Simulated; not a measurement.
TiSi (Cmmm), a vibration from a frozen displacement

The calculation used an electronic-structure code, DFT r2SCAN, scalar-relativistic, plane waves, PAW. Cutoff 500 eV, Γ-centred 22×22×16 k-points, Gaussian smearing of 0.15 eV. No spin polarisation. Energies are free energies at this smearing, counted from the undisturbed cell; pressure is positive in compression.

The undisturbed cell (relaxed at this level; it needn't be the usual structure):

```yaml
crystal:
  lattice:
    - [1.81535, -2.07751, 0.00000]
    - [1.81535, 2.07751, 0.00000]
    - [0.00000, 0.00000, 3.81355]
  atoms:
    - { symbol: Ti, position: [0.50000, 0.50000, 0.00000] }
    - { symbol: Si, position: [0.00000, 0.00000, 0.50000] }
```

Every Si atom is moved by x along the Cartesian unit vector (0.707, -0.707, 0.000); the cell and all other atoms stay fixed. The cell's volume is 28.76 Å³; the moved atoms weigh 28.085 u together and the others 47.867 u.

| x (Å) | ΔE (meV/cell) | total force on the moved atoms along the move (eV/Å) | pressure (GPa) |
| --- | --- | --- | --- |
| -0.1000 | 18.81 | 0.3763 | 0.3948 |
| -0.0500 | 4.70 | 0.1882 | 0.1012 |
| 0.0000 | 0.00 | 0.0000 | 0.0035 |
| 0.0750 | 10.58 | -0.2822 | 0.2236 |

**Question.** What frequency belongs to this motion?

**Answer.** The force constant is k = −dF/dx = 3.763 eV/Å², from the parabola through x = -0.0500, 0 and 0.0750. In every cell the moved atoms swing against the rest, so the mass is μ = m₁m₂/(m₁ + m₂) = 17.700 u, and ν̃ = 521.5 cm⁻¹ × √(|k|/μ) = 240 cm⁻¹. The pattern needn't be a normal mode: ν̃² is then a weighted mean of the squared nonzero frequencies at the zone centre of this cell, so it lies between the lowest and the highest of them.

**Question.** How far does the harmonic law reach?

**Answer.** At x = -0.100 Å, kx²/2 = 18.82 meV against the computed 18.81 meV (-0.0 %): the well is still close to harmonic there.

In a metal these slopes depend on the k mesh and the smearing.

Cost: 4 runs of about 7.7 core-minutes in all, on Arm Neoverse V2 (shared hosts).